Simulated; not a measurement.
# KNaCl2 (R-3m): G0W0 against its settings

KNaCl2 (R-3m) from a database of computed structures, relaxed with r2SCAN; one-shot G0W0 without spin-orbit coupling. No spin polarisation and no zero-point or thermal motion.

```cif
data_structure
_symmetry_space_group_name_H-M 'P 1'
_symmetry_Int_Tables_number 1
_cell_length_a 7.3530
_cell_length_b 7.3530
_cell_length_c 7.3530
_cell_angle_alpha 33.080
_cell_angle_beta 33.080
_cell_angle_gamma 33.080
_cell_volume 105.41
loop_
_atom_site_label
_atom_site_type_symbol
_atom_site_fract_x
_atom_site_fract_y
_atom_site_fract_z
_atom_site_occupancy
K1 K 0.50000 0.50000 0.50000 1
Na1 Na 0.00000 0.00000 0.00000 1
Cl1 Cl 0.74072 0.74072 0.74072 1
Cl2 Cl 0.25928 0.25928 0.25928 1
```

Gaps are read over the mesh points alone. G0W0 here is at a finite number of bands, screening cutoff and k mesh, not at the basis limit.
```
 start  potentials      frequency model   mesh  empty bands  screening cutoff (eV)  Kohn-Sham gap (eV)  G0W0 gap (eV)       rough cost
r2SCAN         PAW  contour deformation  4×4×4          171                     80                5.79           8.01   8 core-minutes
r2SCAN         PAW  contour deformation  4×4×4          396                    140                5.79           8.19  30 core-minutes
 HSE06         PAW  contour deformation  4×4×4          396                    140                6.44           8.44  50 core-minutes
   LDA         PAW  contour deformation  4×4×4          396                    140                4.67           7.63  27 core-minutes
   PBE         PAW  contour deformation  4×4×4          396                    140                5.10           7.80  27 core-minutes
```

G0W0 moves the gap on the mesh from 5.79 eV (r2SCAN) to 8.19 eV (direct at Γ). Renormalisation factors Z lie between 0.81 and 0.87.

Raising bands and cutoff together moves the gap by +0.18 eV (80 to 140 eV); the last step is still large, so the basis limit isn't reached. Starting from HSE06 (6.44 eV against r2SCAN's 5.79 eV) gives 8.44 eV, +0.25 eV from G0W0@r2SCAN at the same screening cutoff. Starting from LDA (4.67 eV against r2SCAN's 5.79 eV) gives 7.63 eV, -0.56 eV from G0W0@r2SCAN at the same screening cutoff. Starting from PBE (5.10 eV against r2SCAN's 5.79 eV) gives 7.80 eV, -0.39 eV from G0W0@r2SCAN at the same screening cutoff. r2SCAN runs take a wave cutoff of 500 eV.

Hardware used for the timed runs behind this: 2 threads of Arm Neoverse N1. The hosts were shared, and the program was a development build.
